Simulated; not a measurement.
## Does this entry for RbBH4 lie near equilibrium?

The cell is a structure deposited in the COD.

```yaml
crystal:
  lattice:
    - [-2.50285, 2.50285, 3.90805]
    - [2.50285, -2.50285, 3.90805]
    - [2.50285, 2.50285, -3.90805]
  atoms:
    - { symbol: Rb, position: [0.23290, 0.23290, 0.00000] }
    - { symbol: Rb, position: [0.76710, 0.76710, 0.00000] }
    - { symbol: B, position: [0.50000, 0.00000, 0.50000] }
    - { symbol: B, position: [0.00000, 0.50000, 0.50000] }
    - { symbol: H, position: [0.45510, 0.20430, 0.50000] }
    - { symbol: H, position: [0.79570, 0.29570, 0.25080] }
    - { symbol: H, position: [0.70430, 0.95510, 0.50000] }
    - { symbol: H, position: [0.04490, 0.54490, 0.74920] }
    - { symbol: H, position: [0.54490, 0.04490, 0.74920] }
    - { symbol: H, position: [0.20430, 0.45510, 0.50000] }
    - { symbol: H, position: [0.29570, 0.79570, 0.25080] }
    - { symbol: H, position: [0.95510, 0.70430, 0.50000] }
```

Atoms are numbered from 1 in the order listed; like atoms form one site, named after its first atom.

Level of theory: DFT, PBE, plane waves and PAW, scalar-relativistic, 420 eV cutoff, Γ-centred 8×8×8 k-points, Fermi–Dirac smearing 0.02 eV.

Q: Do the atoms and the cell lie near the calculated equilibrium?

A: No. The largest force is 3.1 eV/Å, on atom 5 (H: 1 B at 1.08 Å), and the pressure is 35.1 GPa. Such values can come from a cell under pressure, imprecise or misplaced coordinates, missing atoms or a wrong setting of the space group; the run alone doesn't tell which, and gradients calculated on this entry can't be taken for those of the compound at ambient conditions.

Time and hardware: the run behind this (12 atoms in its input) took 8.8 s (wall time) on one thread of AMD EPYC 9R45 (Zen 5). Command: `dft run input.yaml --threads 1 --pin off --max-ram 2560MiB --backend cpu --events-out ev --progress --plain --runs-dir out`. The host was shared, so the time is rough. The program was a development build.
